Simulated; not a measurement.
# CaMn2P2 (P-3m1): notebook

One crystal, CaMn2P2, is run at these levels: PBE, PBEsol; tasks: band structure.

All numbers are computed with an electronic-structure code; they aren't measurements. Logs are shortened: lines on timing, memory, paths and dates and some standing lists are left out, and cuts for length are marked.

**The experiment to reproduce.**

“First-order transitions at the Neel temperatures of trigonal SrMn2P2 and CaMn2P2 single crystals containing corrugated-honeycomb Mn sublattices”, 2021, arxiv:2105.02394 reports, for a bulk crystal of CaMn2P2: band gap 0.088 ± 0.001 eV (from transport).

The results are compared with them further down.

## (1) The structure

It takes space group P-3m1 (No. 164, trigonal). Conventional cell: a = 3.795 Å, b = 3.795 Å, c = 6.782 Å, α = 90.00°, β = 90.00°, γ = 120.00°. Mn (site symmetry 3m) is surrounded by 4 P at 2.27 to 2.30 Å. Around Ca (site symmetry -3m) lie 6 P at 2.91 Å. P (site symmetry 3m) is surrounded by 4 Mn at 2.27 to 2.30 Å.

The cell is a database's computed one.

## (2) Band structure, PBE, collinear spin, ferromagnetic start

Contents of input.yaml:

```yaml
crystal:
  lattice:
    - [3.7945547274, 0.0, 0.0]
    - [-1.8972773637, 3.28618079, 0.0]
    - [0.0, 0.0, 6.781744]
  atoms:
    - { symbol: Mn, position: [0.6666666667, 0.3333333333, 0.38335], spin: 4.0 }
    - { symbol: Mn, position: [0.3333333333, 0.6666666667, 0.61665], spin: 4.0 }
    - { symbol: Ca, position: [0.0, 0.0, 0.0] }
    - { symbol: P, position: [0.3333333333, 0.6666666667, 0.281995] }
    - { symbol: P, position: [0.6666666667, 0.3333333333, 0.718005] }
hamiltonian:
  xc: pbe
  pseudopotentials: { kind: paw, core: small }
magnetization:
  spin_polarized: true
kpoints:
  mp_grid: { grid: [8, 8, 4] }
  band_path:
    path:
      - [[0.0, 0.0, 0.0], [0.5, 0.0, 0.0], [0.3333333333, 0.3333333333, 0.0], [0.0, 0.0, 0.0], [0.0, 0.0, 0.5], [0.5, 0.0, 0.5], [0.3333333333, 0.3333333333, 0.5], [0.0, 0.0, 0.5]]
      - [[0.5, 0.0, 0.5], [0.5, 0.0, 0.0]]
      - [[0.3333333333, 0.3333333333, 0.0], [0.3333333333, 0.3333333333, 0.5]]
    npoints: 14
scf:
  occupations: { method: fermi_dirac, width: 0.05 }
  n_extra_bands: 12
output:
  forces: true
  stress: true
  eigenvalues: true
  fatbands: false
  write_density: true
  write_potential: true
  elf: true
  volumetric_format: npy
```

Potentials or basis: built-in PAW.

Started as:

```bash
dft run input.yaml --threads 2 --pin off --max-ram 5120MiB --backend cpu --events-out ev --progress --plain --runs-dir out
```

Log:

```text
Warning: of Mn, Ca the run reads no dataset of the core that `hamiltonian.pseudopotentials.core` asks for: this build lists none beside the file that it uses, or the input names that file
Warning: RAYON_NUM_THREADS=2 ignored (pool sized by the plan → 2); use --threads N
scf.n_extra_bands = 12 over 25 filled bands (N_el = 50.0): the run solves 37 bands
Engine: dft, aarch64-unknown-linux-gnu
Pseudopotentials: kind: paw
Pseudopotential: Mn, paw, valence charge 15, recommended cutoff 420 eV (normal), Mn.paw
Pseudopotential: Ca, paw, valence charge 10, recommended cutoff 420 eV (normal), Ca.paw
Pseudopotential: P, paw, valence charge 5, recommended cutoff 420 eV (normal), P.paw
Functional definition: PBE
  parameter kappa = 0.804
  parameter beta = 0.06672455060314922
  exchange = pbe_x(kappa = kappa, mu = beta*pi^2/3)
  correlation = pbe_c(beta = beta)
Crystal: 5 atoms, lattice volume = 84.566 Å³
Basis set: ecut = 420 eV, 1643 PW (Γ), exchange–correlation on 54×54×96 points (8 copies of the dense FFT grid, shifted against one another)
Bands: 37, of which v1, the nominal top of the filled ones, is band 25 counted from 1 (24 counted from 0)
Symmetry: 12 space group operations
Space group: P-3m1 (ITA 164), of the structure as read, at distance tolerance 4.4e-5 Å
Magnetic group: BNS 164.85 (UNI 1315), of the structure as read, at distance tolerance 4.4e-5 Å
k-points: 35 of 256
Non-local potential: Mn, projectors of the file, l = 0: 3, l = 1: 2, l = 2: 3, l = 3: 1
Non-local potential: Ca, projectors of the file, l = 0: 3, l = 1: 2, l = 2: 2
Non-local potential: P, projectors of the file, l = 0: 2, l = 1: 2, l = 2: 2
PAW form: soft (Blöchl's): semilocal exchange-correlation on the pseudo side does not see the compensation charge
PAW one-centre angular grid: Mn, 590 points (default); XC on 64 Gauss nodes
PAW one-centre angular grid: Ca, 110 points (default); XC on 64 Gauss nodes
PAW one-centre angular grid: P, 110 points (default); XC on 64 Gauss nodes
Initial density: superposition of atomic densities (chi_scale 0.1, normalization cell, long waves kept (reshape's long-wave potential 0.13 eV rms))
Starting moments: Σ|m| = 8 μB on 2 of 5 sites
Initial wavefunctions: pseudopotential atomic-orbital guess
Functional: x = pbe(κ = 0.804, μ = 0.2195149727645171), c = pbe(β = 0.06672455060314922)
SCF iter   1: F=—  HF=-11131.355243 eV  |F-HF|=—  |Δ(HF+E_count)|=         —  Δρ=1.28e-1 (↑1.28e-1 ↓6.89e-2)  dr2=1.06e1  dr2_m=7.01e0  M=3.943 μB ∫|m|=4.546 μB  β_m=0.30  ethr=3.10e-3  ⟨swp⟩=10.3  Hψ=14464  notcnv=0  defer=5
Mixer restart at iter 1: flushing history
preconditioner: auto → Kerker (q_TF=auto, 2.500 Å⁻¹)  [metal: Δε(μ)=0.021 eV  Ē_g=6.866 eV  σ=0.050 eV  W_gap=0.11  n_scr=22 (ndim 8)  ℏωp=20.6 eV  f_vac=0.000  D(μ)=3.30/eV (n_scr^D=22)]
spin=Collinear: Kerker preconditioning applied to the charge; magnetization (m = ρ↑ − ρ↓) channel mixes plain (no charge-response kernel on spin).
SCF iter   2: F=—  HF=-11128.353222 eV  |F-HF|=—  |Δ(HF+E_count)|=    3.00e0  Δρ=5.64e-2 (↑5.57e-2 ↓5.64e-2)  dr2=2.20e0  dr2_m=2.25e0  M=4.320 μB ∫|m|=4.930 μB  β_m=0.44  ethr=3.10e-3  ⟨swp⟩=3.3  Hψ=5138  notcnv=0  defer=228
SCF iter   3: F=—  HF=-11128.909485 eV  |F-HF|=—  |Δ(HF+E_count)|=   5.56e-1  Δρ=3.14e-2 (↑2.72e-2 ↓3.14e-2)  dr2=3.60e-1  dr2_m=6.21e-1  M=4.156 μB ∫|m|=4.729 μB  β_m=0.61  ethr=3.10e-3  ⟨swp⟩=2.7  Hψ=4128  notcnv=0  defer=227
SCF iter   4: F=—  HF=-11129.437565 eV  |F-HF|=—  |Δ(HF+E_count)|=   5.28e-1  Δρ=8.47e-3 (↑4.85e-3 ↓8.47e-3)  dr2=3.26e-1  dr2_m=5.27e-3  M=3.959 μB ∫|m|=4.512 μB  β_m=0.78  ethr=7.20e-4  ⟨swp⟩=3.2  Hψ=4583  notcnv=0  defer=234
SCF iter   5: F=—  HF=-11129.370482 eV  |F-HF|=—  |Δ(HF+E_count)|=   6.71e-2  Δρ=5.52e-3 (↑5.52e-3 ↓4.25e-3)  dr2=6.02e-2  dr2_m=4.46e-4  M=3.815 μB ∫|m|=4.327 μB  β_m=0.82  ethr=6.52e-4  ⟨swp⟩=2.9  Hψ=4201  notcnv=0  defer=224
SCF iter   6: F=—  HF=-11129.393896 eV  |F-HF|=—  |Δ(HF+E_count)|=         —  Δρ=3.40e-3 (↑3.40e-3 ↓1.85e-3)  dr2=1.85e-2  dr2_m=5.50e-4  M=3.848 μB ∫|m|=4.364 μB  β_m=0.82  ethr=1.20e-4  ⟨swp⟩=2.4  Hψ=4008  notcnv=0  defer=242
Mixer restart at iter 6: flushing history
SCF iter   7: F=—  HF=-11129.400756 eV  |F-HF|=—  |Δ(HF+E_count)|=   6.86e-3  Δρ=4.33e-3 (↑4.33e-3 ↓7.95e-4)  dr2=1.23e-2  dr2_m=3.43e-3  M=3.915 μB ∫|m|=4.431 μB  β_m=0.62  ethr=3.71e-5  ⟨swp⟩=2.1  Hψ=4814  notcnv=0  defer=242
SCF iter   8: F=—  HF=-11129.396244 eV  |F-HF|=—  |Δ(HF+E_count)|=   4.51e-3  Δρ=6.96e-4 (↑6.96e-4 ↓5.45e-4)  dr2=4.53e-4  dr2_m=2.15e-4  M=3.889 μB ∫|m|=4.404 μB  β_m=0.81  ethr=2.47e-5  ⟨swp⟩=2.3  Hψ=4089  notcnv=0  defer=242
SCF iter   9: F=—  HF=-11129.396276 eV  |F-HF|=—  |Δ(HF+E_count)|=   3.16e-5  Δρ=5.63e-4 (↑5.63e-4 ↓1.36e-4)  dr2=3.01e-4  dr2_m=4.47e-5  M=3.896 μB ∫|m|=4.412 μB  β_m=0.91  ethr=9.06e-7  ⟨swp⟩=2.0  Hψ=3470  notcnv=0  defer=242
SCF iter  10: F=—  HF=-11129.396263 eV  |F-HF|=—  |Δ(HF+E_count)|=   1.25e-5  Δρ=7.01e-5 (↑7.01e-5 ↓4.68e-5)  dr2=1.78e-5  dr2_m=2.21e-7  M=3.892 μB ∫|m|=4.408 μB  β_m=0.95  ethr=6.02e-7  ⟨swp⟩=2.1  Hψ=3310  notcnv=0  defer=242
SCF iter  11: F=—  HF=-11129.396266 eV  |F-HF|=—  |Δ(HF+E_count)|=   2.71e-6  Δρ=5.07e-5 (↑5.07e-5 ↓1.51e-5)  dr2=3.51e-6  dr2_m=3.29e-7  M=3.891 μB ∫|m|=4.407 μB  β_m=0.98  ethr=3.55e-8  ⟨swp⟩=2.0  Hψ=3381  notcnv=0  defer=242
SCF iter  12: F=—  HF=-11129.396266 eV  |F-HF|=—  |Δ(HF+E_count)|=   2.90e-8  Δρ=2.11e-5 (↑2.11e-5 ↓6.37e-6)  dr2=7.86e-7  dr2_m=4.72e-8  M=3.892 μB ∫|m|=4.408 μB  β_m=0.94  ethr=7.03e-9  ⟨swp⟩=1.5  Hψ=2746  notcnv=0  defer=242
SCF iter  13: F=—  HF=-11129.396266 eV  |F-HF|=—  |Δ(HF+E_count)|=   9.42e-8  Δρ=2.62e-6 (↑2.62e-6 ↓1.26e-6)  dr2=1.82e-8  dr2_m=5.62e-10  M=3.892 μB ∫|m|=4.408 μB  β_m=0.97  ethr=1.57e-9  ⟨swp⟩=2.0  Hψ=2907  notcnv=0  defer=242
SCF iter  14: F=-11129.396266 eV  HF=-11129.396266 eV  |F-HF|=6.33e-10  |Δ(HF+E_count)|=  5.28e-11  Δρ=5.21e-7 (↑5.21e-7 ↓4.32e-7)  dr2=9.21e-10  dr2_m=5.75e-12  M=3.892 μB ∫|m|=4.408 μB  ethr=3.64e-11  ⟨swp⟩=13.7  Hψ=18360  notcnv=0
SCF 1 converged in 14 iterations: F = -11129.396266 eV  dr2 = 9.21e-10
NSCF: frozen V_eff on 129 k-points
SCF converged after 14 iterations
Magnetization: 3.8917 μB (26.9459 up, 23.0541 down)
Absolute magnetization: 4.4103 μB (∫|ρ↑−ρ↓|, with the PAW one-centre terms)
Spin contamination: 0.1330 ħ² per cell (⟨S²⟩ above its minimum at these occupations)
Per-site moments (μB) at R_I (Å): [(1.8694692687173604, 0.9361871220569997), (1.8694692687173606, 0.936187122057), (-0.0009556426620872367, 1.1995802667296849), (-0.07811768052165169, 0.936187122057), (-0.07811768052165168, 0.9361871220569997)]
Free energy (F): -11129.396266 eV
Harris-Foulkes:  -11129.396266 eV  (|F-HF|=6.33e-10)
Internal energy: -11129.367858 eV  (E = F + TS)
E sigma→0 (E₀):  -11129.382062 eV
Entropy (-TS):   -0.028408 eV (-5.682 meV/atom)
Fermi energy:    11.058780 eV
--- Per-component energies (eV) ---
  E_band       = -646.663083
  E_kinetic    = 1038.702050
  E_local      = -6184.880570  (includes V_loc(G=0)·N_el)
  E_nonlocal   = 613.517048
  E_hartree    = 2576.636538
  E_xc         = -491.728876
  E_vxc        = -589.323575  (∫ρ·V_xc dr)
  E_paw        = -4597.578052  (= ΣΔE_a)
  E_vpaw       = -677.953590  (= ΣTr[D̂ρ^β])
  E_aug_tail   = -0.000020  (compensation charges beyond the density's cutoff)
  E_ewald      = -4084.035975
  E_smearing   = -0.028408  (= −TS)
  E_closure    = 0.000000  (closes the sum)
  Σ components = -11129.396266   (vs F -11129.396266, Δ=0.00e0)
--- Forces (eV/Å), atoms counted from 1 ---
  atom   1  Mn     0.00000000     0.00000000     0.05673854
  atom   2  Mn    -0.00000000    -0.00000000    -0.05673854
  atom   3  Ca     0.00000000    -0.00000000     0.00000000
  atom   4  P      0.00000000     0.00000000     0.02843088
  atom   5  P      0.00000000    -0.00000000    -0.02843088
  max |Σ_I F_I| component: 2.31e-18 eV/Å
--- Stress (GPa, compression-positive) ---
       -0.400737      -0.000000      -0.000000
       -0.000000      -0.400737       0.000000
       -0.000000       0.000000      -0.592004
  P = ⅓ Tr σ = -0.4645 GPa (-4.645 kbar)
--- Band table (eV; the first three rows and the last of 70) ---
  k-point 0 ↑: bands = ["-69.0192", "-68.9925", "-37.8756", "-37.8756", "-37.8073", "-37.8073", "-37.6668", "-37.5973", "-29.3939", "-10.4920", "-10.3893", "-10.3893", "-0.9858", "0.3633", "5.8430", "7.0315", "7.0315", "7.1184", "7.3542", "7.3542", "9.1336", "9.1336", "9.8199", "10.3078", "10.3078", "12.4659", "12.4659", "13.0837", "13.4692", "13.8190", "13.8190", "14.7076", "14.7076", "14.8868", "15.4952", "15.4952", "15.7840"]
  k-point 1 ↑: bands = ["-69.0192", "-68.9925", "-37.8756", "-37.8756", "-37.8073", "-37.8073", "-37.6668", "-37.5973", "-29.3938", "-10.4927", "-10.3893", "-10.3893", "-0.8718", "0.1912", "5.9500", "6.9927", "6.9927", "7.1929", "7.3929", "7.3929", "9.1787", "9.1787", "9.8164", "10.2652", "10.2652", "12.0738", "12.5152", "12.5152", "13.4843", "13.4843", "14.3906", "14.8410", "14.8410", "15.3992", "15.6057", "15.9000", "15.9000"]
  k-point 2 ↑: bands = ["-69.0192", "-68.9925", "-37.8756", "-37.8756", "-37.8073", "-37.8073", "-37.6668", "-37.5973", "-29.3938", "-10.4933", "-10.3894", "-10.3894", "-0.7091", "-0.0270", "6.0504", "6.9603", "6.9603", "7.2815", "7.4252", "7.4252", "9.2262", "9.2262", "9.8180", "10.2214", "10.2214", "11.5686", "12.5876", "12.5876", "13.2146", "13.2146", "14.7656", "14.8767", "14.8767", "15.2611", "16.3855", "16.5626", "16.5626"]
  k-point 34 ↓: bands = ["-66.8552", "-66.8512", "-35.7543", "-35.7490", "-35.6896", "-35.6188", "-35.6086", "-35.5882", "-29.3769", "-10.5371", "-10.4855", "-10.4522", "0.6034", "0.7893", "6.2959", "6.3913", "7.2834", "7.3084", "8.2865", "8.2874", "9.8027", "10.3053", "10.5942", "10.7538", "11.4145", "11.9550", "12.0672", "12.6380", "12.9353", "13.6073", "14.7040", "15.2008", "16.0850", "16.6175", "17.3494", "17.6662", "17.7424"]
```

Wall time 33 s (2 threads of Arm Neoverse N1, shared host); peak memory 0.59 GiB.

Results:

| Property | Result |
| --- | --- |
| Free energy | -11129.3963 eV |
| Pressure | -0.5 GPa |
| Largest force | 0.057 eV/Å |
| Band gap on the k mesh | none (metal or under the smearing width) |
| Net moment | 3.89 μB per cell |
| Absolute moment | 4.41 μB per cell |
| Site moments | Mn +1.87; Ca -0.00; P -0.08 μB |

Forces on the atoms (eV/Å):
```
Mn   0.000  0.000  0.057
Mn   0.000  0.000 -0.057
Ca   0.000  0.000  0.000
P    0.000  0.000  0.028
P    0.000  0.000 -0.028
```

Stress tensor (GPa, compression positive):
```
-0.40  0.00  0.00
 0.00 -0.40  0.00
 0.00  0.00 -0.59
```

Levels at the corners of the path, in eV from the Fermi level:
Spin up:
| point | band 23 | band 24 | band 25 | band 26 | band 27 | band 28 | band 29 | band 30 | band 31 | band 32 |
| --- | --- | --- | --- | --- | --- | --- | --- | --- | --- | --- |
| Γ | -1.24 | -0.75 | -0.75 | 1.41 | 1.41 | 2.02 | 2.41 | 2.76 | 2.76 | 3.65 |
| M | -1.89 | -1.46 | -0.92 | -0.86 | -0.77 | -0.62 | 0.16 | 1.52 | 3.20 | 4.83 |
| K | -1.56 | -1.56 | -1.47 | -0.84 | -0.84 | -0.13 | -0.13 | 1.44 | 4.45 | 4.45 |
| Γ | -1.24 | -0.75 | -0.75 | 1.41 | 1.41 | 2.02 | 2.41 | 2.76 | 2.76 | 3.65 |
| A | -1.24 | -0.84 | -0.84 | 0.51 | 1.53 | 1.53 | 2.16 | 2.16 | 3.71 | 3.82 |
| L | -1.86 | -1.55 | -0.92 | -0.91 | -0.86 | -0.42 | 0.99 | 1.92 | 2.34 | 4.24 |
| H | -1.58 | -1.58 | -1.53 | -0.92 | -0.92 | 0.30 | 0.30 | 1.14 | 3.57 | 3.57 |
| A | -1.24 | -0.84 | -0.84 | 0.51 | 1.53 | 1.53 | 2.16 | 2.16 | 3.71 | 3.82 |
| L | -1.86 | -1.55 | -0.92 | -0.91 | -0.86 | -0.42 | 0.99 | 1.92 | 2.34 | 4.24 |
| M | -1.89 | -1.46 | -0.92 | -0.86 | -0.77 | -0.62 | 0.16 | 1.52 | 3.20 | 4.83 |
| K | -1.56 | -1.56 | -1.47 | -0.84 | -0.84 | -0.13 | -0.13 | 1.44 | 4.45 | 4.45 |
| H | -1.58 | -1.58 | -1.53 | -0.92 | -0.92 | 0.30 | 0.30 | 1.14 | 3.57 | 3.57 |
Spin down:
```csv
point,band 21,band 22,band 23,band 24,band 25,band 26
Γ,-0.71,-0.71,0.62,0.83,0.83,2.21
M,-1.14,-0.94,-0.32,0.28,0.37,0.73
K,-1.40,-0.78,-0.12,-0.12,0.42,0.77
Γ,-0.71,-0.71,0.62,0.83,0.83,2.21
A,-0.54,-0.54,0.64,0.64,0.74,1.28
L,-1.00,-0.90,-0.36,-0.14,0.63,0.73
H,-1.29,-0.76,-0.38,-0.38,0.31,0.96
A,-0.54,-0.54,0.64,0.64,0.74,1.28
L,-1.00,-0.90,-0.36,-0.14,0.63,0.73
M,-1.14,-0.94,-0.32,0.28,0.37,0.73
K,-1.40,-0.78,-0.12,-0.12,0.42,0.77
H,-1.29,-0.76,-0.38,-0.38,0.31,0.96
```

Caveat: only a ferromagnetic start was run, and an antiferromagnetic order may lie lower in energy.

(Continued in part 2 of 2.)
